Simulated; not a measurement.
# BaBAsO5: what each run costs

Cell: 24 atoms, space group P3_121, a = 7.440 Å, b = 7.440 Å, c = 7.202 Å, α = 90.00°, β = 90.00°, γ = 120.00°.

All runs are DFT with the program on 1 thread of Intel Xeon 6975P-C (Granite Rapids) (x86_64; 44 cores open to the job, memory cap 2.5 GiB, no GPU), a shared host.

(1) Rank the runs by wall time, shortest first.
A. single point, PBE with spin–orbit coupling, 420 eV, 3×3×3 k-points, smearing 0.02 eV
B. single point, PBE, 420 eV, 3×3×3 k-points, smearing 0.02 eV
C. single point, r2SCAN, 500 eV, 3×3×3 k-points, smearing 0.02 eV

## Answers

(1) B (26 s, 0.76 GiB), C (59 s, 1.5 GiB), A (4.7 min, 2.1 GiB).
